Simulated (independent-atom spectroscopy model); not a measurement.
## Core-loss edges of AlH₃O₃

Material: AlH₃O₃, density 2.74 g/cm³ (from a DFT-relaxed cell). Simulated for a thin specimen: atoms × partial cross section (first Born approximation, Dirac-Hartree-Slater continuum), single scattering, no white lines or giant resonances. Listed are K, p, d and f edges from 35 to 3200 eV; where a pair is split by more than 0.35 of the window only the lower edge is given, and overlap of windows is ignored.

Input settings:

```yaml
task: "eels"
elements: ["Al", "H", "O"]
counts: [1, 3, 3]
density: 2.74   # g/cm^3
beam_energy: 80   # keV
collection_angle: 10   # mrad
window: 200   # eV
```

Conditions: 80 keV beam, collection semi-angle 10 mrad, window 200 eV.

```tsv
edge (eV)	assignment	relative intensity	cross section (b)
72	Al L2,3	100.0	203000
532	O K	3.1	2120
1559	Al K	0.049	100
```

No peak is listed for H: its lines are not excited, lie outside the range or fall under the cut.
